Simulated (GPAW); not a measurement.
Crystal: ZnNi.

```
Zn Ni
1.0
     2.90830    0.00000    0.00000
     0.00000    2.90830    0.00000
     0.00000    0.00000    2.90830
Zn Ni
1 1
Direct
  0.50000 0.50000 0.50000
  0.00000 0.00000 0.00000
```

| Quantity | Value |
| --- | --- |
| Program | GPAW 26.7.0 |
| Task | relaxation of cell and atoms |
| Functional | PBEsol |
| Dispersion | D4 |
| Potentials or basis | PAW data sets generated in the run's folder for this functional |
| Cutoff | 600 eV |
| Basis | pw |
| k mesh | 9 × 9 × 9 |
| Occupations | fermi-dirac, width 0.1 eV |
| Spin | collinear spin, zero start |
| Starting moments | [0.0, 0.0] μB |
| Fixed moment | 0 μB |
| Hubbard terms | Ni d U = 6.2 eV |

At the start: pressure -15.1 GPa; volume 12.30 Å³/atom.

**Question.** Where does the relaxation end?

**Answer.** Over 5 steps the energy falls by 66.8 meV/atom and the volume is 11.03 Å³/atom (-10.3 %); space group Pm-3m (No. 221, to 0.05 Å); moment 0.00 μB per cell.

The path:
| step | energy change (eV) | largest force (eV/Å) | pressure (GPa) | volume (Å³) |
| --- | --- | --- | --- | --- |
| 1 | 0.0000 | 0.0000 | -15.14 | 24.60 |
| 2 | -0.0522 | 0.0000 | -12.47 | 23.99 |
| 3 | -0.1293 | 0.0000 | 3.46 | 21.67 |
| 4 | -0.1336 | 0.0000 | -0.44 | 22.12 |
| 5 | -0.1336 | 0.0000 | -0.01 | 22.07 |

Final structure:
```cif
data_structure
_symmetry_space_group_name_H-M 'P 1'
_symmetry_Int_Tables_number 1
_cell_length_a 2.8049
_cell_length_b 2.8049
_cell_length_c 2.8049
_cell_angle_alpha 90.000
_cell_angle_beta 90.000
_cell_angle_gamma 90.000
_cell_volume 22.07
loop_
_atom_site_label
_atom_site_type_symbol
_atom_site_fract_x
_atom_site_fract_y
_atom_site_fract_z
_atom_site_occupancy
Zn1 Zn 0.50000 0.50000 0.50000 1
Ni1 Ni 0.00000 0.00000 0.00000 1
```

Caveat: each step starts from the last one's moments, so a moment once lost doesn't come back; the stock nickel data set gives pressures a few GPa off other programs; the real-space grid changes only in steps as the cell moves; the volume moved by -10 % from the deposited cell, more than functionals usually miss; the total moment is fixed, so each spin has its own Fermi level; the U is typed as a test and isn't derived for this compound.

Cost: the PBEsol+D4+U cell relaxation behind this (2 atoms in its input) needed 2.5 min on one thread of Arm Neoverse V1. The host was shared with other jobs, which can slow a run.
